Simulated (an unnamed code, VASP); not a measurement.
## One calculation of Si, two programs

INCAR

```
PREC = Accurate
ENCUT = 600
EDIFF = 1E-6
ISMEAR = 0
SIGMA = 0.02
LREAL = False
LASPH = True
NELM = 100
ALGO = Normal
ISIF = 3
LWAVE = False
LCHARG = False
GGA = CA
IBRION = 2
NSW = 100
EDIFFG = -0.005
```

Contents of KPOINTS:

```
regular mesh
0
Gamma
  8 8 8
```

Contents of POSCAR:

```
Si
1.0
    0.0000000000      2.7218511900      2.7218511900
    2.7218511900      0.0000000000      2.7218511900
    2.7218511900      2.7218511900      0.0000000000
Si
2
Direct
    0.7500000000      0.7500000000      0.7500000000
    0.5000000000      0.5000000000      0.5000000000
```

Input for the unnamed code:

```yaml
crystal:
  lattice:
    - [0.0, 2.72185119, 2.72185119]
    - [2.72185119, 0.0, 2.72185119]
    - [2.72185119, 2.72185119, 0.0]
  atoms:
    - { symbol: Si, position: [0.75, 0.75, 0.75] }
    - { symbol: Si, position: [0.5, 0.5, 0.5] }
basis:
  ecutwfc: 420
kpoints:
  mp_grid: { grid: [8, 8, 8] }
hamiltonian:
  xc: lda
scf:
  occupations: { method: gaussian, width: 0.02 }
output:
  forces: true
  stress: true
  eigenvalues: true
relax:
  adjacent_minimum: "off"
  f_tol: 0.005
  max_steps: 80
  cell: { stress_tol: 0.05 }
```

Alike in both runs: task relaxation of cell and atoms; functional LDA; k mesh 8 × 8 × 8; occupations gaussian, width 0.02 eV; no spin polarisation.

```csv
,VASP,unnamed code
version,VASP 6.6.1,unnamed code
potentials or method,"VASP PAW LDA potentials, release 64 (Si)","scalar-relativistic, plane waves, PAW"
plane-wave cutoff (eV),600,420
valence electrons in the cell,8,8
```

|  | VASP | unnamed code | unnamed code less VASP |
| --- | --- | --- | --- |
| gap on the k mesh at the Fermi level, each at its own relaxed structure (eV) | 0.49 | 0.49 | 0.000 |
| relaxed volume (Å³/atom) | 19.72 | 19.70 | -0.014 |
| relaxed cell length with the largest relative difference (Å) | 3.821 | 3.820 | -0.0009 |
| energy change over the relaxation (meV/atom) | -3 | -3 | -0.1 |

A k mesh can miss the band edges. A hybrid or GW would open this gap; LDA tends to underestimate it.

How long it took:

- unnamed code: 0.88 s of wall time on 8 threads of an Intel Xeon Platinum 8259CL (Skylake/Cascade Lake), started by `dft run input.yaml --threads 8 --pin off --max-ram 20480MiB --backend cpu --events-out ev --progress --plain --runs-dir out`.

Each run was timed once on a shared host, so it is rough. The unnamed code's time covers its whole relaxation, of 4 steps. The unnamed code was a development build. These times show the scale of the cost.
